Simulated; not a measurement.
A run of the program:

Contents of input.yaml:

```yaml
crystal:
  lattice:
    - [-2.139, 2.139, 4.915]
    - [2.139, -2.139, 4.915]
    - [2.139, 2.139, -4.915]
  atoms:
    - { symbol: Ir, position: [0.6553, 0.6553, 0.0] }
    - { symbol: La, position: [0.0, 0.0, 0.0] }
    - { symbol: Si, position: [0.4112, 0.4112, 0.0] }
    - { symbol: Si, position: [0.2615, 0.7615, 0.5] }
    - { symbol: Si, position: [0.7615, 0.2615, 0.5] }
hamiltonian:
  xc: pbe
  pseudopotentials: { kind: paw }
kpoints:
  mp_grid: { grid: [7, 7, 7] }
scf:
  occupations: { method: fermi_dirac, width: 0.05 }
output:
  forces: true
  stress: true
  eigenvalues: true
relax:
  f_tol: 0.01
  max_steps: 40
  cell: { stress_tol: 0.05 }
```

Potentials or basis: built-in PAW.

Command:

```bash
$ dft run input.yaml --threads 2 --pin off --max-ram 5632MiB --backend cpu --events-out ev --progress --plain --runs-dir out
```

Hardware: 2 threads of Arm Neoverse N1, on a shared host.

How long does it take, and how much memory?

Wall time 64 s on 2 threads of Arm Neoverse N1, with other jobs on the host, peak memory 0.42 GiB. Counts: scf iterations 32, plane waves 1761, k points 40, bands 25, ion steps 6.
